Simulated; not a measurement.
Runs of the program on CuO (Tenorite). It takes space group Cc (No. 9, monoclinic). Conventional cell: a = 4.689 Å, b = 3.427 Å, c = 5.132 Å, α = 90.00°, β = 99.65°, γ = 90.00°. Cu (site symmetry 1) is surrounded by 4 O at 1.91 to 2.02 Å. O (site symmetry 1) has 4 Cu at 1.91 to 2.02 Å as nearest neighbours.

```csv
level,U,hubbard projectors,double counting,gap on the mesh (eV),pressure (GPa),largest force (eV/Å)
PBEsol,-,-,-,none,-2.7,0.76
PBEsol+U,Cu d U = 1 eV,ortho-atomic (the default),fll (the default),none,-2.3,0.76
PBEsol+U,Cu d U = 2 eV,ortho-atomic (the default),fll (the default),none,-1.9,0.76
PBEsol+U,Cu d U = 6 eV,ortho-atomic (the default),fll (the default),none,0.4,0.80
PBEsol+U,Cu d U = 4 eV,ortho-atomic (the default),fll (the default),none,-0.8,(b)
PBEsol+U,Cu d U = 8 eV,ortho-atomic (the default),fll (the default),none,(a),0.83
PBEsol+U,Cu d U = 3 eV,ortho-atomic (the default),fll (the default),none,-1.4,0.76
PBEsol+U,Cu d U = 5 eV,ortho-atomic (the default),fll (the default),none,-0.3,0.79
```

Alike in all rows: task band structure; potentials or basis built-in PAW; no spin polarisation; cell as given; k mesh 10 × 10 × 5; cutoff (eV) 420; smearing fermi-dirac 0.05 eV.

Task: Estimate the missing entries.

Result: (a) 1.8; (b) 0.78.

Caveats: the run has no spin polarisation; the PAW data sets come from PBE, with cores solved anew for the run's functional, which leaves a small shift of forces and pressure; U without spin polarisation on a metal has little footing (some runs); semilocal functionals often make such compounds metallic where correlation or magnetic order opens a gap, which also shifts bond lengths (some runs).

A gap of «none» marks a metal or a gap under the smearing width.

Wall-clock times with 4 atoms in the input: PBEsol band structure, 15 s; PBEsol+U band structure (7 runs), 18 to 20 s each. They ran on 2 threads of Intel Xeon Platinum 8259CL (Skylake/Cascade Lake). Launch command: `dft run input.yaml --threads 2 --pin off --max-ram 5632MiB --backend cpu --events-out ev --progress --plain --runs-dir out`. Each time covers all that its run computed. The hosts were shared, so the times are rough. The program was a development build.
